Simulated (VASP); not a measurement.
AgBiSCl2:

```
Ag Bi S Cl
1.0
     1.98550   -6.85600    0.00000
     1.98550    6.85600    0.00000
     0.00000    0.00000    8.82400
Ag Bi S Cl
2 2 2 4
Cartesian
  0.0000 0.0000 4.4120
  0.0000 0.0000 0.0000
  1.9855 -2.8587 2.2060
  1.9855 2.8587 6.6180
  1.9855 5.7457 2.2060
  1.9855 -5.7457 6.6180
  1.9855 -2.1421 4.9604
  1.9855 2.1421 0.5484
  1.9855 2.1421 3.8636
  1.9855 -2.1421 8.2756
```

* Program: VASP 6.6.1
* Task: relaxation of cell and atoms
* Functional: PBE
* Potentials or basis: VASP PAW PBE potentials, release 64 (Ag, Bi, S, Cl)
* Cutoff: 300 eV
* k mesh: 4 × 4 × 2
* Occupations: gaussian, width 0.03 eV
* Spin: no spin polarisation

At the start: pressure 1.5 GPa; volume 24.02 Å³/atom.

Problem. Where does the relaxation end?

Solution. Over 13 steps the energy falls by 7.2 meV/atom and the volume is 24.79 Å³/atom (+3.2 %); space group Cmcm (No. 63, to 0.05 Å).

The path:
| step | energy change (eV) | largest force (eV/Å) | pressure (GPa) | volume (Å³) |
| --- | --- | --- | --- | --- |
| 1 | 0.0000 | 0.4276 | 1.52 | 240.23 |
| 2 | -0.0484 | 0.1627 | -0.63 | 248.22 |
| 3 | -0.0516 | 0.1128 | -0.22 | 246.57 |
| 4 | -0.0607 | 0.0997 | 0.00 | 246.14 |
| 5 | -0.0636 | 0.1371 | 0.22 | 245.72 |
| 6 | -0.0682 | 0.0870 | 0.09 | 246.87 |
| 7 | -0.0706 | 0.0333 | -0.08 | 248.45 |
| 8 | -0.0713 | 0.0347 | 0.04 | 247.96 |
| 9 | -0.0713 | 0.0456 | 0.08 | 247.78 |
| 10 | -0.0719 | 0.0329 | 0.04 | 247.89 |
| 11 | -0.0722 | 0.0203 | -0.03 | 248.04 |
| 12 | -0.0722 | 0.0183 | -0.05 | 248.09 |
| 13 | -0.0724 | 0.0076 | 0.00 | 247.86 |

Final structure:
```yaml
crystal:
  lattice:
    - [2.02808, -7.01632, 0.00000]
    - [2.02808, 7.01632, 0.00000]
    - [0.00000, 0.00000, 8.70939]
  atoms:
    - { symbol: Ag, position: [0.00000, 0.00000, 0.50000] }
    - { symbol: Ag, position: [0.00000, 0.00000, 0.00000] }
    - { symbol: Bi, position: [0.70949, 0.29051, 0.25000] }
    - { symbol: Bi, position: [0.29051, 0.70949, 0.75000] }
    - { symbol: S, position: [0.08170, 0.91830, 0.25000] }
    - { symbol: S, position: [0.91830, 0.08170, 0.75000] }
    - { symbol: Cl, position: [0.65887, 0.34113, 0.56242] }
    - { symbol: Cl, position: [0.34113, 0.65887, 0.06242] }
    - { symbol: Cl, position: [0.34113, 0.65887, 0.43758] }
    - { symbol: Cl, position: [0.65887, 0.34113, 0.93758] }
```

Caveat: the cutoff is under 1.25 times the usual one of these potentials, so pressure, stress and relaxed cells hold a basis-set (Pulay) error.

Run time: the PBE cell relaxation behind this (10 atoms in its input) took 3.7 min of wall time on 4 MPI ranks of Intel Xeon Platinum 8259CL (Skylake/Cascade Lake). Command: `mpirun -np 4 vasp_std > vasp.out`. The host was shared with other jobs.
